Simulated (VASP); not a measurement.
The system is LaF3.

```
La F
1.0
     4.12297    0.00000    0.00000
    -2.06148    3.57059    0.00000
     0.00000    0.00000    7.28085
La F
2 6
Direct
  0.66667 0.33333 0.75000
  0.33333 0.66667 0.25000
  0.33333 0.66667 0.92003
  0.66667 0.33333 0.42003
  0.00000 0.00000 0.25000
  0.00000 0.00000 0.75000
  0.33333 0.66667 0.57997
  0.66667 0.33333 0.07997
```

Measurements of this composition are mostly on another form, of space group No. 165.

Base run:

* Program: VASP 6.6.1
* Functional: r2SCAN
* Potentials or basis: VASP PAW PBE potentials, release 64 (La, F)
* Cutoff: 520 eV
* k mesh: 6 × 6 × 4
* Occupations: gaussian, width 0.02 eV
* Spin: no spin polarisation

Its results: band gap on the k mesh 6.99 eV, indirect (least direct gap 7.07 eV); pressure 2.7 GPa.

Question: The run is repeated on the same cell with these changes: functional from r2SCAN to PBEsol. What comes out?

Answer: Band gap on the k mesh 6.19 eV, indirect (least direct gap 6.28 eV); pressure 0.1 GPa.

r2SCAN gives the wider gap, since meta-GGAs in the generalised Kohn-Sham scheme recover part of the derivative discontinuity.

Caveats: the PAW data sets were made with another functional, which shifts forces and pressure a little; spin-orbit coupling is left out, which moves the levels of the heavy elements.

Wall time of the runs with 8 atoms in the input: PBEsol band structure, 5.7 min; r2SCAN band structure, 25 min. They ran on one MPI rank of Intel Xeon 6975P-C (Granite Rapids). Launch command: `mpirun -np 1 vasp_std > vasp.out`. Each time covers all that its run computed. The hosts were shared, so the times are rough.
